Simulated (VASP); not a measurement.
The system is ScAg.

```
CELL_PARAMETERS angstrom
3.41200 0.00000 0.00000
0.00000 3.41200 0.00000
0.00000 0.00000 3.41200
ATOMIC_POSITIONS crystal
Sc 0.50000 0.50000 0.50000
Ag 0.00000 0.00000 0.00000
```

Base run:

- Program: VASP 6.6.1
- Functional: r2SCAN
- Potentials or basis: VASP PAW PBE potentials, release 64 (Sc_sv, Ag)
- Cutoff: 520 eV
- k mesh: 12 × 12 × 12
- Occupations: fermi-dirac, width 0.03 eV
- Spin: no spin polarisation

Its results: band gap on the k mesh none (metal or under the smearing width); pressure 0.5 GPa.

Problem. The run is repeated on the same cell with these changes: functional from r2SCAN to LDA; potentials or basis from VASP PAW PBE potentials, release 64 (Sc_sv, Ag) to VASP PAW LDA potentials, release 64 (Sc_sv, Ag). What comes out?

Solution. Band gap on the k mesh none (metal or under the smearing width); pressure -5.5 GPa.

Caveats: the PAW data sets were made with another functional, which shifts forces and pressure a little (some runs).

Run times: of two timed runs behind this (inputs of 2 atoms), the shorter took 30 s of wall time and the longer 2.4 min, on one MPI rank of Intel Xeon Platinum 8559C (Emerald Rapids). Launch command: `mpirun -np 1 vasp_std > vasp.out`. The hosts were shared with other jobs.
